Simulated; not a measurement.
## Structure optimisation: thulium, hcp

Computed with DFT, r2SCAN, plane waves (500 eV) with PAW, scalar-relativistic. (PAW data from PBE, frozen cores regenerated.)

k-point mesh 10×10×6, Fermi-Dirac smearing 0.05 eV, starting moments 2.00, -2.00 μB. Cell and atoms relax.

Starting structure:

```yaml
crystal:
  lattice:
    - [3.537497893, 0.0, 0.0]
    - [-1.7687489465, 3.0635630412, 0.0]
    - [0.0, 0.0, 5.5546]
  atoms:
    - { symbol: Tm, position: [0.3333333333, 0.6666666667, 0.25], spin: 2.0 }
    - { symbol: Tm, position: [0.6666666667, 0.3333333333, 0.75], spin: -2.0 }
hamiltonian:
  xc: r2scan
  pseudopotentials:
    kind: paw
    paw:
      Tm: "pseudopotentials/Tm.paw"
basis:
  ecutwfc: 500
  fft_grid_basis: typed
kpoints:
  mp_grid: { grid: [10, 10, 6], shift: [0, 0, 0] }
magnetization:
  spin_polarized: true
scf:
  occupations: { method: fermi_dirac, width: 0.05 }
relax:
  max_steps: 60
  f_tol: 0.01
  cell: {}
```

Problem. What cell does the relaxation end in?

Solution. P6_3/mmc (spin ignored) with a = 3.627 Å, c = 5.862 Å (c/a = 1.616); 33.40 Å³ per atom against 30.10 at the start (11.0 %).

Problem. How much energy does the relaxation gain?

Solution. 32.8 meV per atom.

Problem. Which magnetic state does it end in?

Solution. ferrimagnetic, largest moment 1.86 μB in the atomic sphere; moments -1.86, 1.33 μB.

Real thulium is trivalent; semilocal functionals lean to a larger, divalent-like cell.

The f occupation was not exhaustively searched.

Cost: the r2SCAN relaxation behind this (2 atoms in its input) took 5.3 min of wall time on 4 threads of Arm Neoverse V1, with a peak memory of 0.95 GiB. The command was `dft run input.yaml --threads 4 --pin off --max-ram 8192MiB --backend cpu --events-out ev --progress --plain --runs-dir out`. The host was shared, so the time is rough. The program was a development build.
